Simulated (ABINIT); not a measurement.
Here is an ABINIT 10.8.3 (patched build) calculation.

Contents of run.abi:

```
pp_dirpath "./"
pseudos "La.GGA_PBE-dft.xml, I.GGA_PBE-dft.xml"

acell 3*1.0 Angstrom
rprim
     3.8214960160     0.0000000000     0.0000000000
    -1.9107480080     3.3095126303     0.0000000000
     0.0000000000     0.0000000000     9.4457826802
ntypat 2
znucl 57 53
natom 4
typat 1 1 2 2
xred
     0.0000000000     0.0000000000     0.5000000000
     0.0000000000     0.0000000000     0.0000000000
     0.6666666667     0.3333333333     0.7500000000
     0.3333333333     0.6666666667     0.2500000000
chkprim 0
chksymtnons 0
tolsym 1.0e-6

ecut 10.8
pawecutdg 21.6
pawxcdev 0

kptopt 4
ngkpt 6 6 2
nshiftk 1
shiftk 0.0 0.0 0.0

ixc -106131

nband 74
occopt 3
tsmear 0.05 eV

nspinor 2
nspden 1
pawspnorb 1

nstep 100
tolvrs 1.0e-9

iomode 3
prtwf 0
prtden 0
prteig 0
prtebands 0
enunit 2
prtvol 2
```

Potentials or basis: unnamed-code PAW PBE default generated set, frozen core.

The run is started by

```console
$ abinit run.abi > log 2>&1
```

(1) Predict the band gap on the k mesh.

Answers

(1) none (metal or under the smearing width).

The BLYP single point with spin-orbit coupling behind this (4 atoms in its input) took 4.4 min on one thread of Arm Neoverse V1. The host was shared with other jobs, which can slow a run.
